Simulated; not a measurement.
# LaMg (Pm-3m): from strained cells to moduli

```xyz
2
Lattice="3.8576 0.0000 0.0000 0.0000 3.8576 0.0000 0.0000 0.0000 3.8576" Properties=species:S:1:pos:R:3 pbc="T T T"
La    1.9288    1.9288    1.9288
Mg    0.0000    0.0000    0.0000
```

Conventional cell: a = 3.858 Å, b = 3.858 Å, c = 3.858 Å, α = 90.00°, β = 90.00°, γ = 90.00°. La (atom 1) has 8 Mg at 3.34 Å as nearest neighbours. Around Mg (atom 2) lie 8 La at 3.34 Å.

Level of theory, where no other is named: LDA, all-electron LAPW, scalar-relativistic. k mesh 10×10×10, strains of ±0.005, Fermi-Dirac smearing of 0.050 eV, basis error target 1 meV/atom. The cell was relaxed by PAW under this functional, which moved its volume by -8 % from the database entry's.

The cell is cubic and carries a residual pressure of 0.03 GPa at this level. Each strain component that symmetry leaves independent is applied at ±0.005, the ions relax wherever a strain frees them, and the stress (tension positive, GPa) is read. Shears are engineering strains, γ = 2ε.

| strain | size | σxx | σyy | σzz | σyz | σxz | σxy |
| --- | --- | --- | --- | --- | --- | --- | --- |
| xx | -0.005 | -0.2965 | -0.1986 | -0.1986 | 0.0000 | 0.0000 | 0.0000 |
| xx | +0.005 | 0.2289 | 0.1326 | 0.1326 | 0.0000 | 0.0000 | 0.0000 |
| yz | -0.005 | -0.0321 | -0.0319 | -0.0319 | -0.2117 | 0.0000 | 0.0000 |
| yz | +0.005 | -0.0321 | -0.0319 | -0.0319 | 0.2117 | 0.0000 | 0.0000 |

A central difference gives one constant, for example C11 ≈ (0.2289 − (-0.2965))/(0.01) = 52.5 GPa; the program then imposes the crystal's symmetry on the whole matrix.

Q: What are the independent elastic constants?

A: C11 = 52.5, C12 = 33.1, C44 = 42.3 GPa.

Q: Do they meet the Born conditions?

A: C11 − C12 = 19.4, C11 + 2C12 = 118.8 and C44 = 42.3 GPa must all be positive, so the crystal is elastically stable; that says nothing yet of its phonons.

Q: What moduli does a random aggregate of grains have?

A: B = (C11 + 2C12)/3 = 39.6 GPa. G_V = (C11 − C12 + 3C44)/5 = 29.3 and G_R = 5(C11 − C12)C44/(4C44 + 3(C11 − C12)) = 18.1, so G_H = 23.7 GPa. Then E = 9BG/(3B + G) = 59.2 GPa, ν = (3B − 2G)/(6B + 2G) = 0.251 and B/G = 1.67, on the brittle side of Pugh's 1.75 (a rule of thumb).

Q: With the density of 4.721 g/cm³, how fast does sound travel, and what Debye temperature follows?

A: 

```json
{"direction": "[100]", "slow (m/s)": "2994", "middle (m/s)": "2994", "fast (m/s)": "3336"}
{"direction": "[110]", "slow (m/s)": "1434", "middle (m/s)": "2994", "fast (m/s)": "4247"}
{"direction": "[111]", "slow (m/s)": "2088", "middle (m/s)": "2088", "fast (m/s)": "4510"}
```

The mean of v⁻³ over directions and branches gives v_m = 2380 m/s and θ_D = (ħ/k_B) v_m (6π²n)^(1/3) = 231 K, n being atoms per volume. Young's modulus spans 27 to 94 GPa over directions, and the universal anisotropy index is 3.11.

Q: How far do the constants move if PAW replaces LAPW in the same cell?

A: 

```csv
constant,LAPW (GPa),PAW (GPa),difference
C11,52.5,52.3,-0.2
C12,33.1,33.1,0.0
C44,42.3,42.3,0.0
```

Q: How far do the constants move if all-electron PAW (datasets made for the crystal) replaces LAPW in the same cell?

A: 

```json
{"constant": "C11", "LAPW (GPa)": "52.5", "all-electron PAW (datasets made for the crystal) (GPa)": "52.5", "difference": "0.0"}
{"constant": "C12", "LAPW (GPa)": "33.1", "all-electron PAW (datasets made for the crystal) (GPa)": "33.1", "difference": "0.0"}
{"constant": "C44", "LAPW (GPa)": "42.3", "all-electron PAW (datasets made for the crystal) (GPa)": "42.3", "difference": "0.0"}
```

Q: How do the constants change if the ions are clamped to the homogeneous strain?

A: None moves by more than 0.3 GPa: by symmetry a homogeneous strain puts no force on these sites.

Q: What happens at 5 GPa (cell relaxed there)?

A: The volume falls to 0.9000 of its value, and C11 = 69.6, C12 = 49.4, C44 = 52.9 GPa (slopes of the stress), in this structure whether or not another phase takes over.

Limits of these numbers: responses of metals move with mesh and smearing; the frozen-core PAW files of the compared runs were fitted under PBE, their cores solved anew for this functional.

Time and hardware: 5 timed runs behind this (LDA elastic-constant; inputs of 2 atoms) took 30 to 95 s of wall time each (median 86 s), on one thread of Arm Neoverse V2. Launch command: `dft run input.yaml --threads 1 --pin off --max-ram 2560MiB --backend cpu --events-out ev --progress --plain --runs-dir out`. The hosts were shared, so the times are rough. The program was a development build.
